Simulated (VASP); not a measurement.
The system is MnH2O2 (Pyrochroite).

```
Mn O H
1.0
     3.25000    0.00000    0.00000
    -1.62500    2.81458    0.00000
     0.00000    0.00000    4.48000
Mn O H
1 2 2
Direct
  0.00000 0.00000 0.00000
  0.66667 0.33333 0.77400
  0.33333 0.66667 0.22600
  0.66667 0.33333 0.55400
  0.33333 0.66667 0.44600
```

| Property | Result |
| --- | --- |
| Program | VASP 6.6.1 |
| Task | single point |
| Functional | PBE |
| Potentials or basis | VASP PAW PBE potentials, release 64 (Mn_pv, O, H) |
| Cutoff | 520 eV |
| k mesh | 9 × 9 × 6 |
| Occupations | fermi-dirac, width 0.05 eV |
| Spin | collinear spin, ferromagnetic start |
| Starting moments | [4.0, 0.0, 0.0, 0.0, 0.0] μB |

On this cell: pressure 11.1 GPa; largest force 1.264 eV/Å; net moment 5.00 μB per cell; site moments Mn +4.48; O +0.10; H +0.01 μB; band gap on the k mesh 0.29 eV, indirect (least direct gap 0.47 eV).

The same run follows on a disturbed copy (atoms moved at random, drawn with an rms of 0.05 Å):

```
CELL_PARAMETERS angstrom
3.25000 0.00000 0.00000
-1.62500 2.81458 0.00000
0.00000 0.00000 4.48000
ATOMIC_POSITIONS crystal
Mn 0.99706 0.98928 0.99810
O 0.67188 0.34372 0.78461
O 0.34697 0.68300 0.20710
H 0.65635 0.33519 0.54890
H 0.33304 0.66678 0.44588
```

Task: What changes?

Result: The energy moves by +90.6 meV/atom; pressure 8.6 GPa; largest force 4.564 eV/Å; net moment 5.00 μB per cell; site moments Mn +4.45; O +0.10; H +0.01 μB; band gap on the k mesh none (metal or under the smearing width).

Forces on the atoms (eV/Å):
```
Mn   0.020  0.590 -0.090
O   -0.070 -0.331 -4.160
O   -0.118 -0.433  4.542
H    0.135  0.043  2.594
H    0.033  0.132 -2.885
```

Stress tensor (GPa, compression positive):
```
17.45  0.11 -0.62
 0.11 17.03  0.28
-0.62  0.28 -8.54
```

Caveats: a cell with one magnetic atom can't hold antiferromagnetic order, which such compounds often take; an odd mesh through Γ misses points on the zone boundary, where band edges often lie (some runs); forces of over 1 eV/Å show positions far from the minimum, so gaps and moduli don't describe the material at rest (some runs); semilocal functionals often make such compounds metallic where correlation or magnetic order opens a gap, which also shifts bond lengths (some runs).

Timing: of two timed runs behind this (PBE single point; inputs of 5 atoms), the shorter took 62 s of wall time and the longer 4.3 min, on one MPI rank of AMD EPYC 9R45 (Zen 5). Launch command: `mpirun -np 1 vasp_std > vasp.out`. The hosts were shared, so the times are rough.
